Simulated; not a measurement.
# LaS (Fm-3m): further runs, part 3 of 3

Earlier steps stand in the parts before.

## Step 4: Relaxation of cell and atoms, r2SCAN, target pressure 5 GPa, at which the enthalpy is minimised

The input, input.yaml:

```yaml
crystal:
  lattice:
    - [0.0, 2.927, 2.927]
    - [2.927, 0.0, 2.927]
    - [2.927, 2.927, 0.0]
  atoms:
    - { symbol: La, position: [0.0, 0.0, 0.0] }
    - { symbol: S, position: [0.5, 0.5, 0.5] }
hamiltonian:
  xc: r2scan
  pseudopotentials: { kind: paw }
kpoints:
  mp_grid: { grid: [8, 8, 8] }
scf:
  occupations: { method: fermi_dirac, width: 0.05 }
output:
  forces: true
  stress: true
  eigenvalues: true
relax:
  f_tol: 0.01
  max_steps: 40
  cell: { stress_tol: 0.05, p_target: 5.0 }
```

Potentials or basis: built-in PAW.

The run is started by

```console
dft run input.yaml --threads 2 --pin off --max-ram 5632MiB --backend cpu --events-out ev --progress --plain --runs-dir out
```

Output:

```text
Warning: RAYON_NUM_THREADS=2 ignored (pool sized by the plan → 2); use --threads N
Engine: dft, aarch64-unknown-linux-gnu
Pseudopotentials: kind: paw
Pseudopotential: La, paw, valence charge 11, recommended cutoff 500 eV (meta_gga), La.paw
Pseudopotential: S, paw, valence charge 6, recommended cutoff 500 eV (meta_gga), S.paw
Functional definition: r2SCAN
  parameter k0 = 0.174
  parameter k1 = 0.065
  parameter a1 = 4.9479
  exchange = r2scan_x(k0 = k0, k1 = k1, a1 = a1)
  correlation = r2scan_c
Crystal: 2 atoms, lattice volume = 50.153 Å³
Basis set: ecut = 500 eV, 1243 PW (Γ), exchange–correlation on 128×128×128 points (64 copies of the dense FFT grid, shifted against one another)
Bands: 13, of which v1, the nominal top of the filled ones, is band 9 counted from 1 (8 counted from 0)
Symmetry: 48 space group operations
Space group: Fm-3m (ITA 225), of the structure as read, at distance tolerance 3.7e-5 Å
k-points: 29 of 512
Non-local potential: La, projectors of the file, l = 0: 3, l = 1: 2, l = 2: 2, l = 3: 3
Non-local potential: S, projectors of the file, l = 0: 2, l = 1: 2, l = 2: 2
PAW form: soft (Blöchl's): semilocal exchange-correlation on the pseudo side does not see the compensation charge
PAW frozen core: La, regenerated for the run's functional (the file was generated under x = pbe(κ = 0.804, μ = 0.2195149727645171), c = pbe(β = 0.06672455060314922))
PAW frozen core: S, regenerated for the run's functional (the file was generated under x = pbe(κ = 0.804, μ = 0.2195149727645171), c = pbe(β = 0.06672455060314922))
PAW one-centre angular grid: La, 974 points (default); XC on 160 Gauss nodes
PAW one-centre angular grid: S, 302 points (default); XC on 160 Gauss nodes
Initial density: superposition of atomic densities (neutral atoms: chi_scale 0, normalization atom), corrected by the library's trained network
Initial wavefunctions: pseudopotential atomic-orbital guess
Functional: x = r2scan, c = r2scan; τ floored in thin density (d = 2e-4 eV/Å³)
SCF iter   1: F=—  HF=-7175.310148 eV  |F-HF|=—  |Δ(HF+E_count)|=         —  Δρ=8.63e-3  dr2=4.66e-2  dr2_τ=9.77e-3  ethr=1.77e-3  ⟨swp⟩=4.8  Hψ=1953  notcnv=0
preconditioner: auto → none  [insulator: Δε(μ)=0.233 eV  Ē_g=12.809 eV  σ=0.050 eV  W_gap=0.65  n_scr=14 (ndim 8)  ℏωp=20.3 eV  f_vac=0.000  D(μ)=1.24/eV (n_scr^D=8)  ε∞_Penn≈3.5]
SCF iter   2: F=—  HF=-7175.361265 eV  |F-HF|=—  |Δ(HF+E_count)|=   5.11e-2  Δρ=2.66e-3  dr2=2.59e-3  dr2_τ=8.00e-4  ethr=2.74e-4  ⟨swp⟩=3.0  Hψ=1089  notcnv=0  defer=1
SCF iter   3: F=—  HF=-7175.361116 eV  |F-HF|=—  |Δ(HF+E_count)|=   1.49e-4  Δρ=1.38e-3  dr2=5.46e-4  dr2_τ=3.26e-5  ethr=1.52e-5  ⟨swp⟩=2.0  Hψ=643  notcnv=0  defer=1
SCF iter   4: F=—  HF=-7175.361284 eV  |F-HF|=—  |Δ(HF+E_count)|=   1.68e-4  Δρ=5.35e-4  dr2=1.02e-4  dr2_τ=8.11e-6  ethr=3.21e-6  ⟨swp⟩=2.0  Hψ=537  notcnv=0  defer=1
SCF iter   5: F=—  HF=-7175.361281 eV  |F-HF|=—  |Δ(HF+E_count)|=   3.01e-6  Δρ=9.18e-5  dr2=4.98e-6  dr2_τ=1.25e-7  ethr=5.98e-7  ⟨swp⟩=2.2  Hψ=555  notcnv=0  defer=1
SCF iter   6: F=—  HF=-7175.361282 eV  |F-HF|=—  |Δ(HF+E_count)|=   8.02e-7  Δρ=1.50e-5  dr2=1.12e-7  dr2_τ=5.68e-9  ethr=2.93e-8  ⟨swp⟩=2.0  Hψ=523  notcnv=0  defer=1
SCF iter   7: F=-7175.361282 eV  HF=-7175.361282 eV  |F-HF|=3.73e-9  |Δ(HF+E_count)|=   3.19e-8  Δρ=3.84e-6  dr2=9.68e-9  dr2_τ=2.83e-10  ethr=5.88e-10  ⟨swp⟩=5.6  Hψ=1869  notcnv=0
SCF 1 converged in 7 iterations: F = -7175.361282 eV  dr2 = 9.68e-9
relax step   1: F+E_penalty+E_count = -7175.36128165 eV  Δ(F+E_penalty+E_count) = +0.000e0 eV  max|allowed force component| = 3.270e-30 eV/Å  Δτ_max = 0.0000 Å  P = +1.599 GPa  Ω = 50.153 Å³  (7 SCF iters, dr2 threshold 1.00e-7 eV, accepted)
[... 37 lines left out ...]
SCF iter   4: F=-7175.327150 eV  HF=-7175.327150 eV  |F-HF|=8.19e-9  |Δ(HF+E_count)|=   7.53e-8  Δρ=8.89e-6  dr2=3.06e-8  dr2_τ=2.28e-9  ethr=1.18e-9  ⟨swp⟩=5.0  Hψ=1798  notcnv=0
SCF 4 converged in 4 iterations: F = -7175.327150 eV  dr2 = 3.06e-8
relax step   4: F+E_penalty+E_count = -7175.32714966 eV  Δ(F+E_penalty+E_count) = +4.492e-3 eV  max|allowed force component| = 2.925e-30 eV/Å  Δτ_max = 0.0000 Å  P = +4.991 GPa  Ω = 48.450 Å³  energy of the carried Pulay correction = +3.542e-4 eV  (4 SCF iters, dr2 threshold 2.00e-7 eV, accepted)
Basis set: ecut = 500 eV, 1243 PW (Γ), exchange–correlation on 120×120×120 points (64 copies of the dense FFT grid, shifted against one another)
Initial wavefunctions: pseudopotential atomic-orbital guess (no wavefunctions were taken with the density)
iter 1 solved again at ethr=8.84e-8 eV; its pass at ethr=3.10e-3 eV (dr2=1.50e-5 eV) is discarded
SCF iter   1: F=—  HF=-7175.326809 eV  |F-HF|=—  |Δ(HF+E_count)|=         —  Δρ=4.00e-5  dr2=7.72e-8  dr2_τ=3.39e-7  ethr=8.84e-8  ⟨swp⟩=3.0  Hψ=3234  notcnv=0
preconditioner: auto → none  [insulator: Δε(μ)=0.227 eV  Ē_g=12.648 eV  σ=0.050 eV  W_gap=0.65  n_scr=14 (ndim 8)  ℏωp=20.7 eV  f_vac=0.000  D(μ)=1.25/eV (n_scr^D=8)  ε∞_Penn≈3.7]
SCF iter   2: F=—  HF=-7175.326810 eV  |F-HF|=—  |Δ(HF+E_count)|=   1.18e-6  Δρ=2.04e-5  dr2=1.87e-8  dr2_τ=3.82e-8  ethr=4.54e-10  ⟨swp⟩=2.0  Hψ=626  notcnv=0
SCF iter   3: F=—  HF=-7175.326810 eV  |F-HF|=—  |Δ(HF+E_count)|=   1.33e-7  Δρ=1.70e-6  dr2=1.64e-9  dr2_τ=2.38e-10  ethr=1.10e-10  ⟨swp⟩=2.0  Hψ=625  notcnv=0
SCF iter   4: F=—  HF=-7175.326810 eV  |F-HF|=—  |Δ(HF+E_count)|=  4.67e-10  Δρ=6.65e-7  dr2=2.72e-10  dr2_τ=2.58e-11  ethr=9.65e-12  ⟨swp⟩=2.0  Hψ=630  notcnv=0
SCF iter   5: F=-7175.326810 eV  HF=-7175.326810 eV  |F-HF|=2.09e-11  |Δ(HF+E_count)|=  1.55e-11  Δρ=2.28e-7  dr2=1.40e-11  dr2_τ=2.00e-12  ethr=1.00e-12  ⟨swp⟩=4.9  Hψ=1792  notcnv=0
SCF 5 converged in 5 iterations: F = -7175.326810 eV  dr2 = 1.40e-11
relax step   5: F+E_penalty+E_count = -7175.32681026 eV  Δ(F+E_penalty+E_count) = +3.394e-4 eV  max|allowed force component| = 1.545e-30 eV/Å  Δτ_max = 0.0000 Å  P = +4.990 GPa  Ω = 48.450 Å³  stress off target by 1.04e-2 GPa  SCF on the basis re-selected at this cell (its energy is not comparable with the rows above)  (5 SCF iters)
basis re-selected at this cell: Δ(F+E_penalty+E_count) = +3.394e-4 eV, ΔP = -0.001 GPa vs the last step (what re-selecting the basis moved, of the pressure what is left beyond the Pulay correction that the steps carried, after the strain that the cell walked since its last selection, with what the two solves' SCF thresholds leave and, on support functions, any second-order correction that the steps lacked; it is no measure of the basis error at this ecutwfc). The dense FFT grid was sized anew with the basis: this SCF ran on 30×30×30 points, the steps before it on 32×32×32, so part of this shift can come from that change (see relax.cell in the input reference). This SCF's stress stands 1.04e-2 GPa from its target on what of the cell is left free (relax.cell.stress_tol is 5.00e-2 GPa) and its largest allowed force component is 1.54e-30 eV/Å (relax.f_tol is 1.00e-2 eV/Å): within both
SCF converged after 5 iterations
Free energy (F): -7175.326810 eV
Harris-Foulkes:  -7175.326810 eV  (|F-HF|=2.09e-11)
Internal energy: -7175.316735 eV  (E = F + TS)
E sigma→0 (E₀):  -7175.321773 eV
Entropy (-TS):   -0.010075 eV (-5.037 meV/atom)
Fermi energy:    12.406651 eV
--- Per-component energies (eV) ---
  E_band       = -21.056230
  E_kinetic    = 302.998545
  E_local      = -372.096700  (includes V_loc(G=0)·N_el)
  E_nonlocal   = 122.919149
  E_hartree    = 119.618787
  E_xc         = -226.314849
  E_vxc        = -257.811781  (∫ρ·V_xc dr)
  E_paw        = -6047.871339  (= ΣΔE_a)
  E_vpaw       = -68.696278  (= ΣTr[D̂ρ^β])
  E_aug_tail   = 0.000001  (compensation charges beyond the density's cutoff)
  E_vtau       = 12.393285  (kinetic-family band-sum trace: ∫τ·v_τ [+ j·A + Jᵃ·Aᵃ] dr)
  E_ewald      = -1074.529076
  E_core_change = -0.041254  (= ΣΔE_core)
  E_smearing   = -0.010075  (= −TS)
  E_closure    = 0.000000  (closes the sum)
  Σ components = -7175.326810   (vs F -7175.326810, Δ=0.00e0)
--- Forces (eV/Å), atoms counted from 1 ---
  atom   1  La    -0.00000000     0.00000000    -0.00000000
  atom   2  S      0.00000000    -0.00000000     0.00000000
  max |Σ_I F_I| component: 2.70e-30 eV/Å
--- Stress (GPa, compression-positive) ---
        4.989622      -0.000000      -0.000000
       -0.000000       4.989622      -0.000000
       -0.000000      -0.000000       4.989622
  P = ⅓ Tr σ = 4.9896 GPa (49.896 kbar)
--- Band table (eV; the first three rows and the last of 29) ---
  k-point 0: bands = ["-21.8471", "-4.9238", "-4.9238", "-4.9238", "-2.4187", "8.7238", "8.7238", "8.7238", "12.5787", "12.5787", "12.5787", "13.6347", "13.6347"]
  k-point 1: bands = ["-21.8330", "-5.2331", "-4.9324", "-4.9324", "-2.0707", "8.2277", "8.3971", "8.3971", "12.5391", "12.8215", "12.8215", "14.0278", "14.0278"]
  k-point 2: bands = ["-21.7988", "-5.7930", "-4.9530", "-4.9530", "-1.4096", "7.2672", "7.7827", "7.7827", "12.7263", "13.4315", "13.4315", "14.4567", "14.4567"]
  k-point 28: bands = ["-21.7202", "-5.5418", "-5.4839", "-5.4839", "-1.6553", "7.1887", "8.3003", "8.3003", "12.9303", "12.9303", "14.5135", "14.5135", "14.5596"]
--- Relaxed structure (4 steps of the walk, 3 accepted, 1 SCFs on fresh bases) ---
  F+E_penalty+E_count = -7175.32681026 eV   max|allowed force component| = 1.545e-30 eV/Å   (the final SCF, on the basis selected at the relaxed cell)
  cell:  # Å, volume = 48.4497 Å³
    - [6.942444422042497e-34, 2.8934801624155897, 2.8934801624155897]
    - [2.8934801624155897, -5.254602436145833e-34, 2.8934801624155897]
    - [2.8934801624155897, 2.8934801624155897, 2.0063027379526388e-34]
  atoms:
    - { symbol: La, position: [3.311659269536851e-48, -3.311659269536851e-48, -3.233737874959513e-48] }
    - { symbol: S, position: [0.5, 0.5, 0.5] }
```

Wall time 11 s (2 threads of Arm Neoverse V2, shared host); peak memory 0.48 GiB.

Results:

* Free energy: -7175.3268 eV
* Relaxed volume: 24.22 Å³/atom
* Relaxed cell: a = 4.092 Å, b = 4.092 Å, c = 4.092 Å, α = 60.00°, β = 60.00°, γ = 60.00°
* Space group after relaxing (to 0.05 Å): Fm-3m (No. 225)
* Energy change on relaxing (the enthalpy is what falls): +17.2 meV/atom
* Ionic steps: 4
* Pressure after relaxing: 5.0 GPa
* Band gap on the k mesh: none (metal or under the smearing width)

The path:
```csv
step,energy change (eV),largest force (eV/Å),volume (Å³)
1,0.0000,0.0000,50.15
2,0.0296,0.0000,48.60
3,0.0341,0.0000,48.45
4,0.0345,0.0000,48.45
```

Final structure:
```
CELL_PARAMETERS angstrom
0.00000 2.89348 2.89348
2.89348 0.00000 2.89348
2.89348 2.89348 0.00000
ATOMIC_POSITIONS crystal
La 0.00000 0.00000 0.00000
S 0.50000 0.50000 0.50000
```

Caveat: the magnetic or orbital state may not be the lowest; the plane-wave basis is chosen anew once the cell has moved, so the energies of steps on either side of that aren't comparable; the PAW data sets come from PBE, with cores solved anew for the run's functional, which leaves a small shift of forces and pressure. Spin-orbit coupling is left out, which matters for the levels of La.

## Step 5: Relaxation of cell and atoms, r2SCAN, target pressure 10 GPa, at which the enthalpy is minimised

input.yaml, as its differences from that of step 4:

```diff
@@ -22,2 +22,2 @@
   max_steps: 40
-  cell: { stress_tol: 0.05, p_target: 5.0 }
+  cell: { stress_tol: 0.05, p_target: 10.0 }
```

The run is started by

```console
dft run input.yaml --threads 2 --pin off --max-ram 5632MiB --backend cpu --events-out ev --progress --plain --runs-dir out
```

It took 13 s on 2 threads of Arm Neoverse V2, shared host; peak memory 0.48 GiB.

It converged, with:

* Free energy: -7175.2319 eV
* Relaxed volume: 23.20 Å³/atom
* Relaxed cell: a = 4.033 Å, b = 4.033 Å, c = 4.033 Å, α = 60.00°, β = 60.00°, γ = 60.00°
* Space group after relaxing (to 0.05 Å): Fm-3m (No. 225)
* Energy change on relaxing (the enthalpy is what falls): +64.7 meV/atom
* Ionic steps: 6
* Pressure after relaxing: 10.0 GPa
* Band gap on the k mesh: none (metal or under the smearing width)

The path:
| step | energy change (eV) | largest force (eV/Å) | volume (Å³) |
| --- | --- | --- | --- |
| 1 | 0.0000 | 0.0000 | 50.15 |
| 2 | 0.4284 | 0.0000 | 43.17 |
| 3 | 0.1056 | 0.0000 | 46.79 |
| 4 | 0.1273 | 0.0000 | 46.42 |
| 5 | 0.1286 | 0.0000 | 46.39 |
| 6 | 0.1294 | 0.0000 | 46.39 |

Final structure:
```yaml
crystal:
  lattice:
    - [0.00000, 2.85198, 2.85198]
    - [2.85198, 0.00000, 2.85198]
    - [2.85198, 2.85198, 0.00000]
  atoms:
    - { symbol: La, position: [0.00000, 0.00000, 0.00000] }
    - { symbol: S, position: [0.50000, 0.50000, 0.50000] }
```

Levels at points of the mesh, in eV from the Fermi level:
```
             k point  band 6  band 7  band 8  band 9  band 10  band 11
  (0.00, 0.00, 0.00)   -3.67   -3.67   -3.67    0.16     0.16     0.16
 (0.00, 0.00, -0.50)   -6.32   -5.38   -5.38    1.46     1.95     1.95
(0.00, -0.50, -0.50)   -3.84   -3.61   -3.61   -2.12     2.22     2.23
```

Caveat: the magnetic or orbital state may not be the lowest; the plane-wave basis is chosen anew once the cell has moved, so the energies of steps on either side of that aren't comparable; the PAW data sets come from PBE, with cores solved anew for the run's functional, which leaves a small shift of forces and pressure. Spin-orbit coupling is left out, which matters for the levels of La.

## Step 6: The runs side by side

```tsv
cell	target pressure (GPa)	gap on the mesh (eV)	pressure (GPa)
relaxed	0	none	0.0
relaxed to 2 GPa	2	none	2.0
relaxed to 5 GPa	5	none	5.0
relaxed to 10 GPa	10	none	10.0
```

Alike in all rows: task relaxation of cell and atoms; level r2SCAN; potentials or basis built-in PAW; no spin polarisation; k mesh 8 × 8 × 8; cutoff (eV) 500; smearing fermi-dirac 0.05 eV.

Caveats: the magnetic or orbital state may not be the lowest; the plane-wave basis is chosen anew once the cell has moved, so the energies of steps on either side of that aren't comparable; the PAW data sets come from PBE, with cores solved anew for the run's functional, which leaves a small shift of forces and pressure.

Absolute energies hang on the potentials; compare differences alone.
